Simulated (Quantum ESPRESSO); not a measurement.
GdS:

```
Gd S
1.0
     0.00000    2.79560    2.79560
     2.79560    0.00000    2.79560
     2.79560    2.79560    0.00000
Gd S
1 1
Direct
  0.00000 0.00000 0.00000
  0.50000 0.50000 0.50000
```

The cell comes from a database or a generator and needn't be the stable form of this composition.

* Program: Quantum ESPRESSO 7.5
* Task: single point
* Functional: PBE
* Potentials or basis: SSSP 1.3 efficiency PBE
* Cutoff: 748 eV
* Density cutoff: 5987 eV
* k mesh: 8 × 8 × 8
* Occupations: fermi-dirac, width 0.05 eV
* Spin: collinear spin, ferromagnetic start
* Starting moments: [7.0, 0.0] μB

On this cell: pressure 0.8 GPa; largest force zero by symmetry; net moment 6.76 μB per cell; site moments Gd +6.76; S -0.04 μB; band gap on the k mesh none (metal or under the smearing width).

The same run follows on a disturbed copy (atoms moved at random, drawn with an rms of 0.05 Å):

```
Gd S
1.0
     0.00000    2.79560    2.79560
     2.79560    0.00000    2.79560
     2.79560    2.79560    0.00000
Gd S
1 1
Direct
  0.99187 0.98908 0.01195
  0.49044 0.49300 0.50811
```

Question: What does the disturbed cell give?

Answer: The energy (extrapolated to zero smearing) moves by +0.5 meV/atom; pressure 0.8 GPa; largest force 0.116 eV/Å; net moment 6.76 μB per cell; site moments Gd +6.76; S -0.04 μB; band gap on the k mesh none (metal or under the smearing width).

Forces in eV/Å, atoms in the order of the input:
```
Gd   0.002 -0.105  0.050
S   -0.002  0.105 -0.050
```

Caveats: spin-orbit coupling is left out, which moves the levels of the heavy elements; a cell with one magnetic atom can't hold antiferromagnetic order, which such compounds often take; without U or exact exchange the f levels are misplaced, which can shift volumes.

Timing: of two timed runs behind this (PBE single point; inputs of 2 atoms), the shorter needed 96 s of wall time and the longer 8 min, on one thread of Intel Xeon Platinum 8488C (Sapphire Rapids). Launch command: `OMP_NUM_THREADS=1 pw.x -in pw.in > pw.out`. The hosts were shared with other jobs, which can slow a run.
